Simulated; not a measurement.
Method: DFT PBE, scalar-relativistic, plane waves, PAW.

Structure of Al3Ru2:

```
CELL_PARAMETERS angstrom
-1.55078 1.55078 7.17979
1.55078 -1.55078 7.17979
1.55078 1.55078 -7.17979
ATOMIC_POSITIONS crystal
Al 0.00000 0.00000 0.00000
Al 0.80611 0.80611 0.00000
Al 0.19389 0.19389 0.00000
Ru 0.60599 0.60599 0.00000
Ru 0.39401 0.39401 0.00000
```

Plane waves to 420 eV, a k mesh through Γ of 16×16×16 on the computed 5-atom cell and Gaussian smearing (0.10 eV); no spin polarisation.

Levels along Γ–X–P–N–Γ–M–S | S0–Γ | X–R | G–M, in eV from the Fermi level, sorted by energy at each point. Points in fractions of the primitive reciprocal vectors: Γ (0.000 0.000 0.000), X (0.000 0.000 0.500), P (0.250 0.250 0.250), N (0.000 0.500 0.000), M (0.500 0.500 -0.500), S (0.262 0.738 -0.262), S0 (-0.262 0.262 0.262), R (-0.023 0.023 0.500), G (0.500 0.500 -0.023).
```tsv
point	k (1/Å, with 2π)	band 17	band 18	band 19	band 20	band 21	band 22	band 23
Γ	0.000	-1.34	-0.85	-0.85	-0.24	-0.11	3.29	4.58
-	0.205	-1.28	-0.98	-0.91	-0.47	-0.30	3.51	4.38
-	0.409	-1.28	-1.19	-1.13	-1.01	-0.78	3.45	3.68
-	0.614	-1.78	-1.65	-1.42	-1.03	-0.82	2.74	3.24
-	0.819	-1.86	-1.57	-1.16	-1.13	-0.43	2.20	2.88
-	1.023	-1.53	-1.52	-0.55	-0.54	0.11	1.78	2.31
-	1.228	-1.66	-0.91	0.15	0.48	0.82	1.40	1.49
X	1.433	-1.73	-0.55	0.44	0.62	1.06	1.10	1.97
-	1.464	-1.73	-0.57	0.45	0.65	1.06	1.10	1.95
-	1.495	-1.75	-0.64	0.48	0.72	1.06	1.10	1.90
-	1.526	-1.77	-0.74	0.52	0.82	1.06	1.10	1.82
-	1.558	-1.74	-0.86	0.57	0.94	1.06	1.10	1.72
-	1.589	-1.59	-1.00	0.61	1.06	1.07	1.10	1.61
-	1.620	-1.44	-1.14	0.65	1.06	1.10	1.21	1.48
P	1.651	-1.29	-1.29	0.66	1.06	1.10	1.34	1.34
-	1.796	-1.40	-1.23	0.45	0.57	1.02	1.46	1.47
-	1.941	-1.67	-1.11	-0.42	0.28	1.19	1.48	1.49
-	2.085	-1.69	-1.06	-1.03	-0.02	0.98	1.46	1.54
-	2.230	-2.09	-1.21	-0.92	-0.33	0.41	1.40	1.58
-	2.375	-2.12	-1.41	-0.68	-0.67	-0.25	1.33	1.58
-	2.519	-1.82	-1.67	-1.18	-0.80	-0.45	1.28	1.56
N	2.664	-1.89	-1.68	-1.60	-1.06	-0.36	1.26	1.55
-	2.812	-1.83	-1.62	-1.57	-1.08	-0.38	1.25	1.65
-	2.960	-1.65	-1.48	-1.45	-1.11	-0.44	1.31	1.96
-	3.108	-1.38	-1.38	-1.23	-1.13	-0.52	1.60	2.51
-	3.256	-1.30	-1.26	-1.00	-0.89	-0.57	2.22	3.27
-	3.404	-1.30	-1.17	-0.80	-0.64	-0.43	3.07	3.79
-	3.552	-1.33	-0.95	-0.83	-0.35	-0.20	3.36	4.47
Γ	3.700	-1.34	-0.85	-0.85	-0.24	-0.11	3.29	4.58
-	3.763	-1.36	-0.83	-0.83	-0.24	-0.11	3.18	4.75
-	3.825	-1.40	-0.77	-0.77	-0.24	-0.11	2.95	4.93
-	3.888	-1.45	-0.70	-0.70	-0.24	-0.12	2.72	4.70
-	3.950	-1.49	-0.63	-0.63	-0.23	-0.12	2.54	4.50
-	4.013	-1.53	-0.57	-0.57	-0.23	-0.12	2.41	4.36
-	4.075	-1.55	-0.53	-0.53	-0.23	-0.12	2.33	4.26
M	4.138	-1.56	-0.51	-0.51	-0.23	-0.13	2.31	4.23
-	4.276	-1.37	-0.60	-0.51	-0.34	-0.21	2.32	3.69
-	4.414	-1.16	-0.82	-0.61	-0.52	-0.41	2.33	2.75
-	4.552	-1.10	-1.10	-0.96	-0.79	-0.42	1.99	2.30
-	4.690	-1.32	-1.30	-1.20	-1.11	-0.39	1.58	2.15
-	4.828	-1.54	-1.38	-1.33	-1.21	-0.36	1.45	1.87
-	4.966	-1.68	-1.58	-1.50	-1.13	-0.34	1.45	1.55
S	5.104	-1.78	-1.70	-1.67	-1.07	-0.35	1.32	1.52
S0	5.104	-1.78	-1.70	-1.67	-1.07	-0.35	1.32	1.52
-	5.255	-1.84	-1.82	-1.65	-1.05	-0.39	1.22	1.64
-	5.407	-1.70	-1.68	-1.50	-1.07	-0.46	1.30	1.86
-	5.558	-1.53	-1.44	-1.25	-1.12	-0.54	1.60	2.35
-	5.709	-1.37	-1.24	-1.03	-0.95	-0.59	2.19	3.18
-	5.861	-1.28	-1.19	-0.82	-0.67	-0.46	3.05	4.04
-	6.012	-1.33	-0.97	-0.84	-0.36	-0.21	3.40	4.45
Γ	6.164	-1.34	-0.85	-0.85	-0.24	-0.11	3.29	4.58
X	6.164	-1.73	-0.55	0.44	0.62	1.06	1.10	1.97
-	6.173	-1.73	-0.55	0.44	0.62	1.06	1.10	1.97
-	6.183	-1.73	-0.55	0.44	0.62	1.06	1.09	1.98
-	6.192	-1.72	-0.56	0.44	0.61	1.06	1.07	2.00
-	6.202	-1.72	-0.57	0.44	0.61	1.05	1.06	2.02
-	6.212	-1.71	-0.58	0.44	0.60	1.03	1.06	2.05
-	6.221	-1.71	-0.59	0.45	0.59	1.00	1.05	2.08
R	6.231	-1.70	-0.61	0.45	0.58	0.97	1.05	2.10
G	6.231	-1.70	-0.61	0.45	0.58	0.97	1.05	2.10
-	6.426	-1.46	-1.23	0.05	0.10	0.56	1.02	2.99
-	6.621	-1.72	-1.30	-0.80	-0.68	0.66	1.10	3.15
-	6.816	-1.83	-1.61	-1.11	-1.08	0.60	1.43	2.81
-	7.011	-1.64	-1.46	-1.03	-0.95	0.22	2.01	2.58
-	7.206	-1.04	-0.85	-0.79	-0.75	-0.41	2.43	2.79
-	7.401	-1.10	-0.59	-0.59	-0.45	-0.31	2.34	3.67
M	7.596	-1.56	-0.51	-0.51	-0.23	-0.13	2.31	4.23
```

Cost: a run of the PBE single point behind this (5 atoms in its input) took 6.8 min on one thread of AMD EPYC 7571, with a peak memory of 1.5 GiB. Command: `dft run input.yaml --threads 1 --pin off --max-ram 2560MiB --backend cpu --events-out ev --progress --plain --runs-dir out`. The host was shared with other jobs. The program was a development build.
